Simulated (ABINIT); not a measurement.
# Al2O3 (R3m) in ABINIT: band structure with TB-mBJ

Aim: the band structure of Al2O3 with TB-mBJ.

Program: ABINIT 10.8.3 (patched build). These are calculated values, not measurements. Logs are shortened: lines on timing, memory, paths and dates and some standing lists are left out, and cuts for length are marked. The log counts tension as positive stress, the text compression.

**1. The crystal as given**

Symmetry: R3m, No. 160, trigonal system. The conventional cell has a = 3.002 Å, b = 3.002 Å, c = 17.300 Å, α = 90.00°, β = 90.00°, γ = 120.00°. Al (site symmetry 3m) has 5 O at 1.73 to 1.96 Å as nearest neighbours. Around Al (site symmetry 3m) lie 6 O at 1.96 to 1.98 Å. O (site symmetry 3m) is surrounded by 4 Al at 1.96 Å. Around O (site symmetry 3m) lie 4 Al at 1.92 to 1.98 Å. O (site symmetry 3m) has 3 Al at 1.73 Å as nearest neighbours.

Measurements of this composition are mostly on another form, of space group No. 167.

**2. Band structure, TB-mBJ**

run.abi

```
ndtset 2

pp_dirpath "./"
pseudos "Al.LDA_PW-JTH.xml, O.LDA_PW-JTH.xml"

acell 6.0214916558 6.0214916558 6.0214916558 Angstrom
rprim
     0.2492477502     0.1439032557     0.9576885778
    -0.2492477502     0.1439032557     0.9576885778
     0.0000000000    -0.2878065113     0.9576885778
ntypat 2
znucl 13 8
natom 5
typat 1 1 2 2 2
xred
     0.3067396100     0.3067396100     0.3067396100
     0.8070612800     0.8070612800     0.8070612800
     0.1934948100     0.1934948100     0.1934948100
     0.4178758700     0.4178758700     0.4178758700
     0.9718274100     0.9718274100     0.9718274100

ecut 28.0
pawecutdg 50.0

ixc -208012
usekden 1
pawxcdev 0

occopt 3
tsmear 0.00183747

nstep 100
diemix 0.3
optforces 0
optstress 0

iomode 3
prtwf 0
prteig 0
prtebands 0
enunit 1
prtden1 1
prtkden1 1
prtvha1 1
prtvclmb1 1
prtpot1 1

kptopt1 1
ngkpt1 6 6 6
nshiftk1 1
shiftk1 0.0 0.0 0.0
nband1 16
tolvrs1 1.0e-7

iscf2 -2
getden2 1
getkden2 1
nband2 22
nbdbuf2 4
tolwfr2 1.0e-11
kptopt2 -2
ndivsm2 6
prteig2 1
prtvol2 -3
kptbounds2
     0.0000000000     0.0000000000     0.0000000000
     0.5000000000     0.0000000000     0.0000000000
     0.5000000000     0.1817189146    -0.1817189146
```

Potentials or basis: JTH PAW LDA v2.0.

On the command line:

```bash
$ abinit run.abi > log 2>&1
```

run.abo:

```text
.Version 10.8.3 of ABINIT
 DATASET    1 : space group R3 m (#160); Bravais hR (rhombohedral)
================================================================================
 Values of the parameters that define the memory need for DATASET  1.
     intxc =       0    ionmov =       0      iscf =       7    lmnmax =       8
     lnmax =       4     mgfft =      60  mpssoang =       2    mqgrid =    3001
     natom =       5  nloc_mem =       2    nspden =       1   nspinor =       1
    nsppol =       1      nsym =       6    n1xccc =       1    ntypat =       2
    occopt =       3   xclevel =       2
       mpw =        2162          nfft =      216000          nkpt =          32
 PAW method is used; the additional fine FFT grid is defined by:
   mgfftf=        75    nfftf =    421875
================================================================================
================================================================================

 DATASET    2 : space group R3 m (#160); Bravais hR (rhombohedral)
================================================================================
 Values of the parameters that define the memory need for DATASET  2.
     intxc =       0    ionmov =       0      iscf =      -2    lmnmax =       8
     lnmax =       4     mgfft =      60  mpssoang =       2    mqgrid =    3001
     natom =       5  nloc_mem =       2    nspden =       1   nspinor =       1
    nsppol =       1      nsym =       6    n1xccc =       1    ntypat =       2
    occopt =       3   xclevel =       2
       mpw =        2165          nfft =      216000          nkpt =          17
 PAW method is used; the additional fine FFT grid is defined by:
   mgfftf=        75    nfftf =    421875
================================================================================
================================================================================

--------------------------------------------------------------------------------
------------- Echo of variables that govern the present computation ------------
--------------------------------------------------------------------------------
 -outvars: echo values of preprocessed input variables --------
            acell      1.1378970099E+01  1.1378970099E+01  1.1378970099E+01 Bohr
              amu      2.69815390E+01  1.59994000E+01
           diemix      3.00000000E-01
             ecut      2.80000000E+01 Hartree
           enunit           1
           getden1          0
           getden2          1
          getkden1          0
          getkden2          1
             iscf1          7
             iscf2         -2
              ixc     -208012
           jdtset        1    2
           kptopt1          1
           kptopt2         -2
         kptrlatt        6    0    0      0    6    0      0    0    6
          kptrlen1     3.40341924E+01
          kptrlen2     3.00000000E+01
            natom           5
            nband1         16
            nband2         22
           nbdbuf1          0
           nbdbuf2          4
           ndtset           2
           ndivsm1          0
           ndivsm2          6
            ngfft          60      60      60
          ngfftdg          75      75      75
             nkpt1         32
             nkpt2         17
            nstep         100
             nsym           6
           ntypat           2
           occopt           3
        optforces           0
        optstress           0
        pawecutdg      5.00000000E+01 Hartree
         pawxcdev           0
        prtebands           0
           prteig1          0
           prteig2          1
          prtkden           1
           prtpot1          1
           prtpot2          0
         prtvclmb1          1
         prtvclmb2          0
           prtvha1          1
           prtvha2          0
           prtvol1          0
           prtvol2         -3
            prtwf           0
            rprim      2.4924775020E-01  1.4390325570E-01  9.5768857780E-01
                      -2.4924775020E-01  1.4390325570E-01  9.5768857780E-01
                       0.0000000000E+00 -2.8780651130E-01  9.5768857780E-01
           shiftk1     0.00000000E+00  0.00000000E+00  0.00000000E+00
           shiftk2     5.00000000E-01  5.00000000E-01  5.00000000E-01
          spgroup         160
           tolvrs1     1.00000000E-07
           tolvrs2     0.00000000E+00
           tolwfr1     0.00000000E+00
           tolwfr2     1.00000000E-11
           tsmear      1.83747000E-03 Hartree
            typat      1  1  2  2  2
          usekden           1
           useylm           1
           xangst     -6.5577728062E-19  1.8470295880E-10  5.3066386076E+00
[... 285 lines left out ...]
  8.8524E-01  8.8921E-01  9.7765E-01  9.9362E-01
 Non-SCF case, kpt    2 (  0.05000  0.00000  0.00000), residuals and eigenvalues=
  3.26E-12  8.92E-12  1.48E-12  5.11E-12  4.23E-12  2.92E-12  8.34E-13  2.19E-12
  1.29E-12  2.89E-12  5.06E-12  8.46E-12  4.48E-12  1.38E-12  4.48E-12  2.40E-12
[... 111 lines left out ...]
  5.54E-12  9.89E-12  7.13E-12  1.12E-12  4.47E-12  4.76E-12  6.58E-12  9.02E-12
  4.82E-12  9.74E-12  3.55E-09  7.64E-09  7.42E-07  3.41E-05
 -4.4072E-01 -3.8233E-01 -3.7760E-01  5.9241E-02  6.5568E-02  1.1499E-01
  1.3428E-01  1.4717E-01  1.8910E-01  2.2420E-01  2.3994E-01  2.5928E-01
  6.8547E-01  7.3657E-01  7.6037E-01  7.9938E-01  8.1328E-01  8.4202E-01
  8.9887E-01  9.0827E-01  9.3435E-01  9.8523E-01
 Non-SCF case, kpt   17 (  0.50000  0.18172 -0.18172), residuals and eigenvalues=
  2.50E-12  1.16E-12  1.01E-12  9.81E-12  1.93E-12  2.49E-12  8.17E-12  1.58E-12
  2.25E-12  9.40E-13  2.26E-12  4.19E-12  2.34E-12  3.25E-12  9.32E-12  3.93E-12
  1.74E-12  4.19E-12  3.76E-10  3.79E-10  5.13E-10  2.36E-07
 -4.4070E-01 -3.8136E-01 -3.7866E-01  5.6313E-02  7.0929E-02  1.0913E-01
  1.4078E-01  1.4911E-01  1.8378E-01  2.1786E-01  2.4365E-01  2.6238E-01
  6.8534E-01  7.3944E-01  7.5890E-01  8.0163E-01  8.0543E-01  8.4212E-01
  9.0273E-01  9.0897E-01  9.3709E-01  9.6808E-01

Result for kinetic energy density :

--------------------------------------------------------------------------------
 Total kinetic energy density [Ha/Bohr^3]
)     Maximum=    2.6283E+00  at reduced coord.    0.9733    0.9733    0.9733
)     Minimum=    2.6905E-03  at reduced coord.    0.5733    0.5733    0.5600
   Integrated=    2.5835E+01
--------------------------------------------------------------------------------

--- !ResultsGS
iteration_state: {dtset: 2, }
comment   : Summary of ground state results
lattice_vectors:
- [  2.8361827,   1.6374708,  10.8975097, ]
- [ -2.8361827,   1.6374708,  10.8975097, ]
- [  0.0000000,  -3.2749417,  10.8975097, ]
lattice_lengths: [  11.37897,   11.37897,   11.37897, ]
lattice_angles: [ 28.866,  28.866,  28.866, ] # degrees, (23, 13, 12)
lattice_volume:   3.0365909E+02
convergence: {deltae:  0.000E+00, res2:  0.000E+00, residm:  9.951E-12, diffor:  0.000E+00, }
etotal    :  -4.02895600E+01
entropy   :   0.00000000E+00
fermie    :   3.57673506E-01
cartesian_stress_tensor: null
pressure_GPa: null
xred      :
- [  3.0674E-01,   3.0674E-01,   3.0674E-01, Al]
- [  8.0706E-01,   8.0706E-01,   8.0706E-01, Al]
- [  1.9349E-01,   1.9349E-01,   1.9349E-01,  O]
- [  4.1788E-01,   4.1788E-01,   4.1788E-01,  O]
- [  9.7183E-01,   9.7183E-01,   9.7183E-01,  O]
cartesian_forces: null
force_length_stats: {min: null, max: null, mean: null, }
...

 Integrated electronic density in atomic spheres:
 ------------------------------------------------
 Atom  Sphere_radius  Integrated_density
    1        1.90363          0.89925044
    2        1.90363          0.63473458
    3        1.41465          4.77424867
    4        1.41465          4.76544047
    5        1.41465          4.89474741

================================================================================

 ----iterations are completed or convergence reached----

 Mean square residual over all n,k,spin=   41.306E-13; max=  99.508E-13
 reduced coordinates (array xred) for    5 atoms
       0.306739610000      0.306739610000      0.306739610000
       0.807061280000      0.807061280000      0.807061280000
       0.193494810000      0.193494810000      0.193494810000
       0.417875870000      0.417875870000      0.417875870000
       0.971827410000      0.971827410000      0.971827410000

 cartesian coordinates (angstrom) at end:
    1     -0.00000000000000     0.00000000018470     5.30663860764795
    2      0.00000000000000     0.00000000048597    13.96227421422937
    3      0.00000000000000     0.00000000011651     3.34748756160153
    4     -0.00000000000000     0.00000000025162     7.22931161367284
    5     -0.00000000000000     0.00000000058519    16.81275155131258
 length scales= 11.378970098901 11.378970098901 11.378970098901 bohr
              =  6.021491655800  6.021491655800  6.021491655800 angstroms
 Eigenvalues (   eV  ) for nkpt=  17  k points:
 kpt#   1, nband= 22, wtk=  1.00000, kpt=  0.0000  0.0000  0.0000 (reduced coord)
 -13.07654  -11.34485  -10.25931    3.28288    3.73912    4.02642    4.02642    6.26340
   6.26340    6.98401    6.98401    7.87028   14.09165   17.78141   17.91434   22.81837
  22.81837   24.08857   24.08857   24.19676   26.60325   27.03785
 kpt#   2, nband= 22, wtk=  1.00000, kpt=  0.0500  0.0000  0.0000 (reduced coord)
 -13.05605  -11.33231  -10.25137    3.18453    3.73337    4.00925    4.06503    6.21355
   6.22779    6.90336    6.99263    7.83871   14.23160   17.84636   17.99861   22.71867
  22.90501   23.69070   24.16577   24.36360   26.49588   27.06137
 kpt#   3, nband= 22, wtk=  1.00000, kpt=  0.1000  0.0000  0.0000 (reduced coord)
 -12.99584  -11.29519  -10.22910    2.94943    3.68889    3.96007    4.14603    6.05995
   6.13119    6.70836    7.01136    7.75172   14.61583   17.99542   18.26075   22.47615
  23.13850   23.15991   24.32120   24.38996   26.06281   27.18656
 kpt#   4, nband= 22, wtk=  1.00000, kpt=  0.1500  0.0000  0.0000 (reduced coord)
 -12.89983  -11.23522  -10.19672    2.64277    3.60076    3.88509    4.20454    5.79957
   5.99493    6.50998    7.02746    7.62311   15.16116   18.15679   18.66853   22.18092
  22.65871   23.56719   24.06123   24.73714   25.54555   27.27097
 kpt#   5, nband= 22, wtk=  1.00000, kpt=  0.2000  0.0000  0.0000 (reduced coord)
[... 37 lines left out ...]
   5.45663    6.28458    6.52059    6.98498   18.10167   19.18678   20.57125   21.33214
  22.78596   23.27393   24.30720   24.93537   25.52067   26.83599
 kpt#  15, nband= 22, wtk=  1.00000, kpt=  0.5000  0.1211 -0.1211 (reduced coord)
 -12.01492  -10.47244  -10.22494    1.37413    2.06064    3.23772    3.54308    3.99263
   5.33725    6.26960    6.44904    6.99386   18.45462   19.66840   20.83726   21.32245
  22.50997   23.14563   24.27479   24.77522   25.47175   26.86045
 kpt#  16, nband= 22, wtk=  1.00000, kpt=  0.5000  0.1514 -0.1514 (reduced coord)
 -11.99252  -10.40365  -10.27507    1.61202    1.78420    3.12905    3.65405    4.00464
   5.14562    6.10078    6.52912    7.05535   18.65254   20.04310   20.69085   21.75234
  22.13046   22.91265   24.45946   24.71528   25.42493   26.80960
 kpt#  17, nband= 22, wtk=  1.00000, kpt=  0.5000  0.1817 -0.1817 (reduced coord)
 -11.99209  -10.37733  -10.30385    1.53236    1.93007    2.96971    3.83093    4.05759
   5.00083    5.92834    6.63017    7.13960   18.64916   20.12121   20.65079   21.81347
  21.91695   22.91528   24.56455   24.73423   25.49953   26.34281

== END DATASET(S) ==============================================================
================================================================================

 -outvars: echo values of variables after computation  --------
            acell      1.1378970099E+01  1.1378970099E+01  1.1378970099E+01 Bohr
           etotal1    -4.0289559964E+01
            fcart1     9.9999999999E+99  9.9999999999E+99  9.9999999999E+99
                       9.9999999999E+99  9.9999999999E+99  9.9999999999E+99
                       9.9999999999E+99  9.9999999999E+99  9.9999999999E+99
                       9.9999999999E+99  9.9999999999E+99  9.9999999999E+99
                       9.9999999999E+99  9.9999999999E+99  9.9999999999E+99
            rprim      2.4924775020E-01  1.4390325570E-01  9.5768857780E-01
                      -2.4924775020E-01  1.4390325570E-01  9.5768857780E-01
                       0.0000000000E+00 -2.8780651130E-01  9.5768857780E-01
           strten1     9.9999999999E+99  9.9999999999E+99  9.9999999999E+99
                       9.9999999999E+99  9.9999999999E+99  9.9999999999E+99
           xangst     -6.5577728062E-19  1.8470295880E-10  5.3066386076E+00
                       9.6810185981E-17  4.8597120833E-10  1.3962274214E+01
                       1.0818841823E-17  1.1651272282E-10  3.3474875616E+00
                      -8.4256001402E-17  2.5162363805E-10  7.2293116137E+00
                      -1.7213304081E-16  5.8518507480E-10  1.6812751551E+01
             xred      3.0673961000E-01  3.0673961000E-01  3.0673961000E-01
                       8.0706128000E-01  8.0706128000E-01  8.0706128000E-01
                       1.9349481000E-01  1.9349481000E-01  1.9349481000E-01
                       4.1787587000E-01  4.1787587000E-01  4.1787587000E-01
                       9.7182741000E-01  9.7182741000E-01  9.7182741000E-01
 Calculation completed.
```

Wall time 23 min (1 thread of Arm Neoverse V2, shared host); peak memory 0.36 GiB.

What came out:

```yaml
Band_gap_on_the_k_mesh: 6.22 eV, direct
Band_gap_along_the_path: 6.22 eV, direct
```

Levels at the corners of the path, in eV from the valence-band top:
```
point  band 9  band 10  band 11  band 12  band 13  band 14  band 15  band 16
    Γ   -1.61    -0.89    -0.89     0.00     6.22     9.91    10.04    14.95
    L   -2.64    -1.98    -0.90    -0.80     9.43    10.46    11.73    14.09
   B1   -2.87    -1.94    -1.24    -0.73    10.78    12.25    12.78    13.94
```

Caveat: the constant c of TB-mBJ comes from the pseudo density here, which moves gaps by up to 0.3 eV between sets of potentials; the PAW data sets were made with another functional, which shifts forces and pressure a little; the atomic spheres overlap.
